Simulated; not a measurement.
## AlAs under changes of volume

One of the cells (22.675 Å³/atom); the others are scaled copies at fixed shape and fractional positions:

```xyz
2
Lattice="0.0000 2.8304 2.8304 2.8304 0.0000 2.8304 2.8304 2.8304 0.0000" Properties=species:S:1:pos:R:3 pbc="T T T"
As    4.2456    4.2456    4.2456
Al    0.0000    0.0000    0.0000
```

```yaml
Program: an electronic-structure code
Functional: PBE
Potentials_or_basis: built-in PAW
Cutoff: "420 eV (not typed: the program's choice for these potentials)"
k_mesh: 8 × 8 × 8
Occupations: fermi-dirac, width 0.05 eV
Spin: spin-orbit coupling, no magnetisation
```

| volume (Å³/atom) | energy over the lowest point (meV/atom) | pressure (GPa) | gap on the mesh (eV) |
| --- | --- | --- | --- |
| 21.314 | 50.39 | 8.1 | 1.23 |
| 21.768 | ? | ? | ? |
| 22.221 | 15.96 | 4.2 | 1.31 |
| 22.675 | 6.36 | 2.6 | 1.35 |
| 23.128 | 1.18 | 1.1 | 1.38 |
| 23.582 | 0.00 | -0.2 | 1.41 |
| 24.035 | 2.43 | -1.5 | 1.44 |

Problem. What does the run at 21.768 Å³/atom give?

Solution. Energy over the lowest point 30.46 meV/atom; pressure 6.0 GPa; gap on the mesh 1.27 eV.

Worked out: A Birch-Murnaghan fit of order 3 (a polynomial in V^(-2/3)) to the other rows has its minimum at 23.50 Å³/atom with B0 = V·E''(V) = 67 GPa and B' = 4.2. It gives 30.44 meV/atom at 21.768 Å³/atom, against the run's 30.46, and -dE/dV = 6.0 GPa, against 6.0. A straight line through the other rows of the gap, of slope 1.74 eV per unit of ln V, gives 1.27 eV, against the run's 1.27.

Energies are extrapolated to zero smearing.

A mesh can miss the band edges.

Run times: 7 timed runs behind this (PBE single point with spin-orbit coupling; inputs of 2 atoms) took 11 to 17 s of wall time each (median 13 s), on 2 threads of Intel Xeon at 2.5 GHz (Skylake/Cascade Lake). Launch command: `dft run input.yaml --threads 2 --pin off --max-ram 5120MiB --backend cpu --events-out ev --progress --plain --runs-dir out`. The hosts were shared, so the times are rough. The program was a development build.
